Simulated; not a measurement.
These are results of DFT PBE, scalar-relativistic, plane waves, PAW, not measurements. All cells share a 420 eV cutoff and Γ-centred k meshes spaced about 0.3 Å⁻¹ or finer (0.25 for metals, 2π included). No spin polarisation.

Relaxed forms of Ba2ZnP2:

Cell 1.

Space group P3m1 (No. 156). a = 4.373 Å, b = 4.373 Å, c = 9.529 Å, α = 90.00°, β = 90.00°, γ = 120.00°
```json
{"atom": "Ba", "site": "1a", "symmetry": "3m.", "x": "0.0000", "y": "0.0000", "z": "0.0050"}
{"atom": "Ba", "site": "1c", "symmetry": "3m.", "x": "0.6667", "y": "0.3333", "z": "0.6293"}
{"atom": "Zn", "site": "1b", "symmetry": "3m.", "x": "0.3333", "y": "0.6667", "z": "0.2862"}
{"atom": "P", "site": "1c", "symmetry": "3m.", "x": "0.6667", "y": "0.3333", "z": "0.2707"}
{"atom": "P", "site": "1b", "symmetry": "3m.", "x": "0.3333", "y": "0.6667", "z": "0.8089"}
```

Cell 2.

Space group Ibam (No. 72). a = 6.801 Å, b = 13.213 Å, c = 6.420 Å, α = 90.00°, β = 90.00°, γ = 90.00°
| atom | site | symmetry | x | y | z |
| --- | --- | --- | --- | --- | --- |
| Ba | 8j | ..m | 0.6940 | 0.8607 | 0.5000 |
| Zn | 4a | 222 | 0.0000 | 0.0000 | 0.2500 |
| P | 8j | ..m | 0.6992 | 0.6056 | 0.5000 |

Cell 3.

Space group I4/mmm (No. 139). a = 4.689 Å, b = 4.689 Å, c = 15.535 Å, α = 90.00°, β = 90.00°, γ = 90.00°
```csv
atom,site,symmetry,x,y,z
Ba,4e,4mm,0.0000,0.0000,0.3464
Zn,2a,4/mmm,0.0000,0.0000,0.0000
P,4e,4mm,0.0000,0.0000,0.1425
```

Problem. How do gap and energy differ between these forms?

Solution. Gaps on the mesh: 0.74 eV for cell 2, 0.45 eV for cell 3, none for cell 1. Lowest in energy is cell 2; cell 3 lies 48 meV/atom higher and cell 1 lies 157 meV/atom higher. The lowest form also has the widest gap. Counting P atoms around Ba and Zn (those within 1.25 times the shortest such distance or 1.15 times the sum of covalent radii; a plus sign parts nearer from farther groups; a slash parts the counts of unlike sites): cell 1 (P3m1, 31.6 Å³/atom) has Ba 3+1/3+3, Zn 3; cell 2 (Ibam, 28.8 Å³/atom) has Ba 6, Zn 4; cell 3 (I4/mmm, 34.2 Å³/atom) has Ba 5, Zn 2.

Gaps are read on each cell's k mesh and can be smaller between its points; Kohn–Sham gaps at this level usually fall short of measured ones, and a small gap can close altogether. The zero gap of P3m1 may come from the functional, which often closes small gaps, or the cell may be a true semimetal. With atoms moved at random, cell 3 came back. Cell 1 and cell 2 had no clear such test and can be saddle points. Some candidate types were left out of the draw beforehand, so a known form may be missing.

Wall times, where recorded: PBE cell relaxation (3 runs, 5 to 10 atoms), 1.7 to 4.3 min each on one thread; PBE phonon run, 37 min on 3 threads. They ran on Arm Neoverse V2. Launch command of the longest: `dft run input.yaml --threads 3 --pin off --max-ram 7680MiB --backend cpu --events-out ev --progress --plain --runs-dir out`. Each time covers all that its run computed. The hosts were shared, and the program was a development build.
